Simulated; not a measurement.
MnSe:

```
CELL_PARAMETERS angstrom
0.00000 2.91000 2.91000
2.91000 0.00000 2.91000
2.91000 2.91000 0.00000
ATOMIC_POSITIONS crystal
Se 0.75000 0.75000 0.75000
Mn 0.00000 0.00000 0.00000
```

Base run:

- Program: an electronic-structure code
- Functional: PBE
- Potentials or basis: built-in PAW
- Cutoff: 420 eV (not typed: the program's choice for these potentials)
- k mesh: 8 × 8 × 8
- Occupations: fermi-dirac, width 0.05 eV
- Spin: no spin polarisation

Its results: band gap on the k mesh none (metal or under the smearing width); pressure -15.2 GPa.

Q: The run is repeated on the same cell with these changes: spin from no spin polarisation to collinear spin, ferromagnetic start. What comes out?

A: Band gap on the k mesh none (metal or under the smearing width); pressure 2.6 GPa; net moment 4.89 μB per cell; site moments Se +0.09; Mn +4.20 μB.

Caveats: semilocal functionals often make such compounds metallic where correlation or magnetic order opens a gap, which also shifts bond lengths; a cell with one magnetic atom can't hold antiferromagnetic order, which such compounds often take (some runs).

Timing: of two timed runs behind this (PBE single point; inputs of 2 atoms), the shorter took 1.6 s of wall time and the longer 7 s, on 2 threads of AMD EPYC 7R43 (Zen 3). The hosts were shared, and the program was a development build.
